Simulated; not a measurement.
**Ca2InN: a trial structure relaxed**

Aim: relax Ca2InN from this start, structure reported for this formula (Cmcm, No. 63), and see where it ends.

Program: an electronic-structure code. Level of theory: DFT PBE, scalar-relativistic, plane waves, PAW. These are calculated values, not measurements.

1 further run of the same task is left out (set aside as unsound or not needed).

### Step 1. Starting point

Symmetry: Cmcm, No. 63, orthorhombic system. Conventional cell: a = 3.532 Å, b = 20.204 Å, c = 4.969 Å, α = 90.00°, β = 90.00°, γ = 90.00°. Ca (site symmetry m2m) is surrounded by 4 N at 2.42 to 2.52 Å. Ca (site symmetry m2m) has 2 N at 2.38 Å as nearest neighbours. In (site symmetry m2m) is surrounded by 2 In at 2.93 Å. N (site symmetry m2m) is surrounded by 6 Ca at 2.38 to 2.52 Å.

Coordinates:

```cif
data_structure
_symmetry_space_group_name_H-M 'Cmcm'
_symmetry_Int_Tables_number 63
_cell_length_a 3.5320
_cell_length_b 20.2040
_cell_length_c 4.9690
_cell_angle_alpha 90.000
_cell_angle_beta 90.000
_cell_angle_gamma 90.000
_cell_volume 354.59
loop_
_atom_site_label
_atom_site_type_symbol
_atom_site_symmetry_multiplicity
_atom_site_Wyckoff_symbol
_atom_site_fract_x
_atom_site_fract_y
_atom_site_fract_z
_atom_site_occupancy
Ca1 Ca 4 c 0.50000 0.71876 0.25000 1
Ca2 Ca 4 c 0.50000 0.87994 0.25000 1
In1 In 4 c 0.50000 0.53863 0.25000 1
N1 N 4 c 0.00000 0.80094 0.25000 1
```

### Step 2. Quick check of gap, pressure and forces

input.yaml

```yaml
crystal:
  lattice:
    - [1.766, -10.102, 0.0]
    - [1.766, 10.102, 0.0]
    - [0.0, 0.0, 4.969]
  atoms:
    - { symbol: Ca, position: [0.78124, 0.21876, 0.25] }
    - { symbol: Ca, position: [0.21876, 0.78124, 0.75] }
    - { symbol: Ca, position: [0.62006, 0.37994, 0.25] }
    - { symbol: Ca, position: [0.37994, 0.62006, 0.75] }
    - { symbol: In, position: [0.96137, 0.03863, 0.25] }
    - { symbol: In, position: [0.03863, 0.96137, 0.75] }
    - { symbol: "N", position: [0.19906, 0.80094, 0.25] }
    - { symbol: "N", position: [0.80094, 0.19906, 0.75] }
basis:
  ecutwfc: 420
kpoints:
  mp_grid: { grid: [6, 6, 4] }
hamiltonian:
  xc: pbe
scf:
  occupations: { method: gaussian, width: 0.1 }
  lower_state_search: "off"
output:
  forces: true
  stress: true
  eigenvalues: true
```

Command:

```console
dft run input.yaml --threads 1 --pin off --max-ram 2560MiB --backend cpu --events-out ev --progress --plain --runs-dir out
```

Log, cut to the lines that bear on the results:

```text
Warning: RAYON_NUM_THREADS=1 ignored (pool sized by the plan → 1); use --threads N
[...]
Pseudopotentials: kind: paw
Pseudopotential: Ca, paw, valence charge 10, recommended cutoff 420 eV (normal), Ca.paw
Pseudopotential: In, paw, valence charge 13, recommended cutoff 420 eV (normal), In.paw
Pseudopotential: N, paw, valence charge 5, recommended cutoff 420 eV (normal), N.paw
Functional definition: PBE
[...]
Crystal: 8 atoms, lattice volume = 177.295 Å³
Basis set: ecut = 420 eV, 3481 PW (Γ), FFT grids on a1+a2, a2, a3, exchange–correlation on 48×144×72 points (8 copies of the dense FFT grid, shifted against one another)
Bands: 46, of which v1, the nominal top of the filled ones, is band 38 counted from 1 (37 counted from 0)
[...]
Entropy (-TS):   -0.011081 eV (-1.385 meV/atom)
Fermi energy:    7.992608 eV
[...]
--- Forces (eV/Å), atoms counted from 1 ---
  atom   1  Ca     0.00000000    -0.01582716     0.00000000
  atom   2  Ca     0.00000000     0.01582716     0.00000000
  atom   3  Ca     0.00000000    -0.20717132     0.00000000
  atom   4  Ca     0.00000000     0.20717132     0.00000000
  atom   5  In     0.00000000     0.24909032     0.00000000
  atom   6  In     0.00000000    -0.24909032     0.00000000
  atom   7  N      0.00000000     0.08041425     0.00000000
  atom   8  N      0.00000000    -0.08041425     0.00000000
[...]
--- Stress (GPa, compression-positive) ---
       -0.648517       0.000000       0.000000
        0.000000       0.520862       0.000000
        0.000000       0.000000       0.691652
  P = ⅓ Tr σ = 0.1880 GPa (1.880 kbar)
--- Band table (eV; the first three rows and the last of 39) ---
[...]
```

It took 32 s on 1 thread of Arm Neoverse V1, shared host; peak memory 0.53 GiB.

The probe gives pressure 0.2 GPa, largest force 0.25 eV/Å, gap on this mesh none (metal). The gap decides the next run's mesh: 12×12×8 points.

(Part 1 of 3 ends here.)
